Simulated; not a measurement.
## Field gradients of MoS2 from run to run

Cell of run 1: a structure deposited in the COD.

```
Mo S
1.0
     1.58150    0.91308    6.12333
    -1.58150    0.91308    6.12333
     0.00000   -1.82616    6.12333
Mo S
1 2
Direct
  0.00000 0.00000 0.00000
  0.25160 0.25160 0.25160
  0.41510 0.41510 0.41510
```

Atoms are numbered from 1 in the order listed; like atoms form one site, named after its first atom.

Relaxed positions (PBE, cell held):

```
CELL_PARAMETERS angstrom
1.58150 0.91308 6.12333
-1.58150 0.91308 6.12333
0.00000 -1.82616 6.12333
ATOMIC_POSITIONS crystal
Mo 0.99999 0.99999 0.99999
S 0.24830 0.24830 0.24830
S 0.41841 0.41841 0.41841
```

All runs are DFT with the program (plane waves and PAW, scalar-relativistic unless spin–orbit coupling is named, Γ-centred meshes, Fermi–Dirac smearing where given) in this cell. Start moments of run 1 as typed (μB): 2 on each Mo, none on the rest.

Run 1: PBE, with a start moment, atoms as given; 420 eV, 16×16×16 k-points, smearing 0.02 eV.
Run 2: PBE, with a start moment, atoms relaxed; 420 eV, 16×16×16 k-points, smearing 0.02 eV.
Run 3: r2SCAN, with a start moment, at the relaxed atoms; 500 eV, 16×16×16 k-points, smearing 0.02 eV.

```
run   Mo V_zz (η)   S2 V_zz (η)   S3 V_zz (η)
  1  -9.08 (0.00)  -6.39 (0.00)  -6.25 (0.00)
  2  -7.41 (0.00)  -5.32 (0.00)  -5.14 (0.00)
  3             ?             ?             ?
```

V_zz in 10²¹ V/m².

Task: Estimate the row of run 3.

Result: Mo: -7.50 (0.00); S2: -5.42 (0.00); S3: -5.23 (0.00). It lies nearest to run 2, from whose tensors on these sites it differs by 0.10 at most (largest principal value of the difference, on S2). Taken one at a time, the positions of the atoms (as given or relaxed) move the tensors on these sites by up to 1.67 (largest principal value of the change, on Mo), the functional (r2SCAN with its higher cutoff) by 0.10 (S2).

Without spin–orbit coupling (the program notes it for Mo) the gradients can shift by some per cent, and by up to a factor of two, as the program warns. In run 3 the program didn't check the stability of the electronic state in full, so a lower one may lie near. In runs 1, 2, 3 the start moments die out. In run 1 the atoms aren't at the calculated equilibrium (largest force 1.3 eV/Å). The cell isn't the equilibrium one in run 1 (calculated pressure 9 GPa, with larger principal stresses), and the entry's cell may itself be off.

Timing: 3 timed runs behind this (inputs of 3 atoms) took 98 s to 4.4 min of wall time each, on one thread of Intel Xeon Platinum 8488C (Sapphire Rapids). Launch command: `dft run input.yaml --threads 1 --pin off --max-ram 3072MiB --backend cpu --events-out ev --progress --plain --runs-dir out`. The hosts were shared, and the program was a development build.
